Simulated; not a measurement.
# SiO2: the change of pressure with volume per atom

All results are calculated. Periodic Kohn-Sham DFT of a crystal at fixed atoms; pressure and stress are positive in compression; the energy is the free energy less that of spherical unpolarised free atoms; site moments are those in the method's own spheres, positive along +z.

Cell of the first row (space group I-42d, No. 122):
```
SiO2
1.0
     -2.3256     2.3256     3.6676
      2.3256    -2.3256     3.6676
      2.3256     2.3256    -3.6676
Si O
2 4
Direct
  0.00000 0.00000 0.00000
  0.75000 0.25000 0.50000
  0.99838 0.62500 0.87338
  0.37500 0.24838 0.37338
  0.75162 0.12500 0.12662
  0.87500 0.00162 0.62662
```

Settings of every row: method frozen-core PAW; functional PBE; relativity scalar; k mesh 7x7x7; filling fermi-dirac; smearing width 0.03 eV; wave cutoff 420 eV; paw set soft_2.

Atom start moment: 0 on all atoms.

```
row  volume per atom (Å³)  pressure (GPa)
  1                13.224          15.754
  2                13.505          11.262
  3                13.786           7.199
  4                13.927           5.316
  5                14.068           3.525
  6                14.208           1.822
  7                14.349               ?
  8                 14.63          -2.804
  9                14.912          -5.522
```

Question: what pressure should row 7 give?

Worked fit of pressure. Take u = (V_r/V)^(2/3) − 1 with V_r = 13.997 Å³ an atom, which is twice the finite (Eulerian) strain; such expansions in the strain, on which the Birch-Murnaghan equation of state is built, carry the rest volume and the bulk modulus. The shown rows have u = 0.0386, 0.02414, 0.01018, 0.00335, -0.00337, -0.00993, -0.02906, -0.04134. Least squares give pressure = 4.4121 + 267.859 × u + 668.97 × u² GPa; a straight line predicts inner rows, each left out in turn, worse (root mean square 0.35 against 0.0077 GPa). The rows lie off it by 0.006, -0.006, -0.009, -0.001, 0.008, 0.004, 0.003, -0.004 (root mean square 0.0057 GPa). The pressure vanishes at u = -0.0172, or V = 14.37 Å³ an atom, and there the bulk modulus at fixed shape and fractions is B = −V dP/dV = (2/3)(1 + u) dP/du = 160 GPa. Letting shape and atoms relax would as a rule lower it, by much in layered, chain or molecular crystals. The withheld row has u = -0.01642, so the fit gives 4.4121 + 267.859 × (-0.01642) + 668.97 × (-0.01642)² = 0.194 GPa.

The calculation gave 0.201 GPa. The fit lies 0.007 GPa (3.5 % of the value, 0.033 % of the column's range) below it; its largest miss of a shown row is 0.009 GPa.

Cost: 9 timed runs behind this (inputs of 6 atoms) took 3.5 to 39 s of wall time each (median 4.5 s), on 2 threads of Arm Neoverse V1 or Intel Xeon Platinum 8223CL (Skylake/Cascade Lake). Launch command: `dft run input.yaml --threads 2 --pin off --max-ram 6144MiB --backend cpu --events-out ev --progress --plain --runs-dir out`. The hosts were shared, so the times are rough. The program was a development build.
